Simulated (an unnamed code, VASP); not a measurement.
MgSi: VASP beside the unnamed code

File INCAR:

```
SYSTEM = MgSi
PREC = Accurate
ENCUT = 520
EDIFF = 1E-6
ISMEAR = -1
SIGMA = 0.05
LREAL = .False.
LASPH = .True.
NELM = 100
ALGO = Normal
ISIF = 2
LWAVE = .False.
LCHARG = .True.
GGA = PE
LELF = .True.
LVHAR = .True.
```

KPOINTS

```
regular mesh
0
Gamma
  9 9 7
  0 0 0
```

Contents of POSCAR:

```
MgSi
1.0
    2.9374779400      0.0000000000      0.0000000000
    0.0000000000      2.9374779400      0.0000000000
    0.0000000000      0.0000000000      4.1034270000
Si Mg
1 1
Direct
    0.5000000000      0.5000000000      0.5000000000
    0.0000000000      0.0000000000      0.0000000000
```

input.yaml

```yaml
crystal:
  lattice:
    - [2.93747794, 0.0, 0.0]
    - [0.0, 2.93747794, 0.0]
    - [0.0, 0.0, 4.103427]
  atoms:
    - { symbol: Si, position: [0.5, 0.5, 0.5] }
    - { symbol: Mg, position: [0.0, 0.0, 0.0] }
hamiltonian:
  xc: pbe
  pseudopotentials: { kind: paw }
kpoints:
  mp_grid: { grid: [9, 9, 7] }
scf:
  occupations: { method: fermi_dirac, width: 0.05 }
output:
  forces: true
  stress: true
  eigenvalues: true
```

Change from the starting cell: strain = 0.01.

Alike in both runs: task single point; functional PBE; k mesh 9 × 9 × 7; occupations fermi-dirac, width 0.05 eV; no spin polarisation.

```csv
,VASP,unnamed code
version,VASP 6.6.1,unnamed code
potentials or method,"VASP PAW PBE potentials, release 64 (Si, Mg)",unnamed-code PAW
plane-wave cutoff (eV),520,420
valence electrons in the cell,6,14
```

The unnamed code gave:

* gap on the k mesh at the Fermi level (eV): none
* pressure (GPa): -1.1
* largest component of the traceless stress (GPa): 3.76

Q: Estimate VASP's values.

A: gap on the k mesh at the Fermi level (eV): none; pressure (GPa): -1.3; largest component of the traceless stress (GPa): 3.80.

A gap of «none» marks a metal or a gap that the smearing closes. The two sets of potentials don't hold the same shells in valence.

Cost of the runs:

|  | VASP | unnamed code |
| --- | --- | --- |
| wall time | not given | 0.62 s |
| run on | 1 core | 2 threads |
| processor | AMD EPYC 7R43 (Zen 3) | Arm Neoverse V2 |
| launch command | `mpirun -np 1 vasp_std > vasp.out` | `dft run input.yaml --threads 2 --pin off --max-ram 5632MiB --backend cpu --events-out ev --progress --plain --runs-dir out` |

Each run was timed once on a host shared with other jobs, which can slow it. A run may also have computed things that aren't shown. The unnamed code was a development build. These times show the scale of the cost.
